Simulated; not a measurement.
## AlHO₂: short molecular dynamics at 2600 K

All numbers below come from DFT PBEsol, scalar-relativistic, plane waves, PAW. Settings: plane waves to 420 eV, k-mesh 2×2×2 (shifted by 0.5, 0.5, 0.5 steps), Fermi–Dirac smearing 0.22 eV. The mesh is coarse. No spin polarisation.

16 atoms, starting at 1.10 times the perfect crystal's volume (space group Pnnm, the cell as given, not relaxed at this level); Langevin thermostat at 2600 K (friction 0.05 fs⁻¹), fixed cell; 130 steps of 1 fs. The run is short and not equilibrated. The time step is on the long side.

First frame:

```
Al H O
1.0
    -4.32138    0.00000   -2.95516
     4.32138    0.00000   -2.95516
     0.00000   -4.88699    2.95516
Al H O
4 4 8
Direct
  0.75000 0.25000 0.50000
  0.25000 0.75000 0.50000
  0.50000 0.50000 0.00000
  0.00000 0.00000 0.00000
  0.00000 0.50000 0.00000
  0.50000 0.00000 0.00000
  0.25000 0.25000 0.50000
  0.75000 0.75000 0.50000
  0.80787 0.54696 0.85483
  0.30787 0.04696 0.85483
  0.69213 0.95304 0.14517
  0.19213 0.45304 0.14517
  0.79696 0.55787 0.35483
  0.29696 0.05787 0.35483
  0.20304 0.44213 0.64517
  0.70304 0.94213 0.64517
```

```
Mean temperature over the second half                                                                                                                                                                                                                      : 2311 K
Mean pressure over the second half (kinetic part included)                                                                                                                                                                                                 : -3.9 GPa
Mean potential energy above the perfect crystal (as given, at volume ratio 1; besides heat the difference comes from the volume, 10 % larger, and the crystal's own pressure of -4.7 GPa; its own run had another smearing, without effect beside its gap) : 283 meV/atom
Mean-square drift of Al from first to last step (mean shift of all atoms removed)                                                                                                                                                                          : 0.08 Å²
Mean-square drift of H from first to last step (mean shift of all atoms removed)                                                                                                                                                                           : 0.20 Å²
Mean-square drift of O from first to last step (mean shift of all atoms removed)                                                                                                                                                                           : 0.09 Å²
```

Pair distribution functions g(r), second half of the run, up to half the cell's height:

```csv
r (Å),Al-H,Al-O,H-O
1.05,0.0,0.0,5.3
1.15,0.0,0.0,1.9
1.25,0.0,0.0,1.1
1.35,0.0,0.0,1.0
1.45,0.0,0.0,1.2
1.55,0.0,0.0,0.9
1.65,0.0,0.5,0.7
1.75,0.1,3.0,0.5
1.85,0.1,3.9,0.6
1.95,0.0,3.6,0.1
2.05,0.3,2.7,0.4
```

Along the run (potential energy from its first value; pressure with the kinetic part):

| t (fs) | T (K) | ΔE_pot (meV/atom) | P (GPa) |
| --- | --- | --- | --- |
| 0.0 | 2438 | 0.0 | -17.2 |
| 5.0 | 2397 | 112.1 | -11.0 |
| 10.0 | 1971 | 130.2 | -11.1 |
| 15.0 | 2639 | 164.8 | -5.5 |
| 20.0 | 1658 | 258.8 | -7.9 |
| 25.0 | 1457 | 252.1 | -7.2 |
| 30.0 | 1930 | 191.6 | -10.8 |
| 35.0 | 2251 | 210.8 | -11.7 |
| 40.0 | 2116 | 230.7 | -11.4 |
| 45.0 | 2169 | 228.5 | -2.2 |
| 50.0 | 1958 | 245.8 | -6.5 |
| 55.0 | 2104 | 244.6 | -3.8 |
| 60.0 | 1846 | 271.8 | 3.0 |
| 65.0 | 2029 | 232.0 | -5.1 |
| 70.0 | 2437 | 195.2 | -4.0 |
| 75.0 | 2562 | 193.9 | -6.7 |
| 80.0 | 3131 | 175.5 | -7.2 |
| 85.0 | 2950 | 164.9 | -3.2 |
| 90.0 | 2795 | 232.1 | -0.8 |
| 95.0 | 2191 | 306.0 | 3.1 |
| 100.0 | 2516 | 282.6 | -3.0 |
| 105.0 | 3061 | 147.5 | -3.3 |
| 110.0 | 2363 | 212.5 | -6.6 |
| 115.0 | 2095 | 229.5 | -4.0 |
| 120.0 | 1386 | 253.0 | -4.0 |
| 125.0 | 1403 | 242.6 | -3.8 |
| 130.0 | 1456 | 250.1 | -7.0 |

Cost: 1 run of about 5.8 core-minutes (earlier runs that led there not counted), on Arm Neoverse V1 (shared hosts).